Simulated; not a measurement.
Theory: DFT PBE, scalar-relativistic, plane waves, PAW. All cells share a 420 eV cutoff and Γ-centred k meshes spaced at most 0.3 Å⁻¹ (0.19 for metals, 2π included).

All energies are static (0 K, no zero-point motion). Only the structures computed here compete, so a lower one can exist. For metals, differences of a few meV/atom aren't resolved. Spin–orbit coupling is left out. No run is spin-polarised.

Which of these relaxed structures of Bi2Ir is the lowest in energy?
A. Space group P6/mmm (No. 191), hexagonal, a = 5.196 Å, c = 3.162 Å. Bi is coordinated by 5 Bi at 3.00–3.16 Å and 6 Ir at 3.39 Å; Ir is coordinated by 2 Ir at 3.16 Å and 12 Bi at 3.39 Å.
B. Space group P2_1/c (No. 14), monoclinic, a = 7.009 Å, b = 6.901 Å, c = 7.089 Å, β = 116.0°. Around Bi on Wyckoff site e (4 atoms of the primitive cell) lie 3 Ir at 2.73–2.75 Å and 1 Bi at 3.09 Å (next Bi at 3.58 Å); Bi on Wyckoff site e (4 atoms of the primitive cell) is coordinated by 3 Ir at 2.80–2.82 Å and 1 Bi at 3.09 Å (next Bi at 3.58 Å); Ir has 6 Bi at 2.73–2.82 Å and 1 Ir at 3.27 Å.

B. The P2_1/c (No. 14) one; the other lies 943 meV/atom higher.

Timing: 5 of the runs behind this (PBE cell relaxation) took 5.2 s to 2.5 min of wall time each (median 41 s), on 1 to 4 threads of various Arm Neoverse and Intel Xeon processors (where recorded). Some hosts were shared, and the program was a development build.
